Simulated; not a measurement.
A run of the program is set up as follows.

File input.yaml:

```yaml
crystal:
  lattice:
    - [1.383, -4.0265, 0.0]
    - [1.383, 4.0265, 0.0]
    - [-0.1174474948, 0.0, 3.3299294416]
  atoms:
    - { symbol: Ga, position: [0.131, 0.869, 0.75] }
    - { symbol: Ga, position: [0.869, 0.131, 0.25] }
kpoints:
  mp_grid: { grid: [10, 10, 8] }
  band_path:
    path:
      - [0.0, 0.0, 0.0]
      - [-0.2794936799, -0.2794936799, 0.0025046701]
      - [-0.2865069778, -0.2865069778, 0.4818696886]
      - [-0.2724803819, -0.2724803819, 0.5231396517]
      - [0.0, 0.0, 0.5]
      - [-0.5, 0.5, 0.5]
      - [-0.7134930222, 0.2865069778, 0.5181303114]
    npoints: 10
scf:
  occupations: { method: fermi_dirac, width: 0.05 }
hamiltonian:
  xc: r2scan
  pseudopotentials: { kind: all_electron, lapw: { basis_error: 0.001 } }
output:
  forces: true
  stress: true
  eigenvalues: true
```

Potentials or basis: all-electron LAPW, scalar-relativistic.

Launch:

```console
$ dft run input.yaml --threads 1 --pin off --max-ram 3072MiB --backend cpu --events-out ev --progress --plain --runs-dir out
```

(1) Predict the pressure.

(2) Predict the band gap along the path.

(3) Estimate the largest force.

Results:

(1) -1.4 GPa.

(2) none (metal or under the smearing width).

(3) 0.215 eV/Å.

The r2SCAN band structure behind this (2 atoms in its input) took 56 s of wall time on one thread of Arm Neoverse V2, with a peak memory of 0.64 GiB. The host was shared, and the program was a development build.
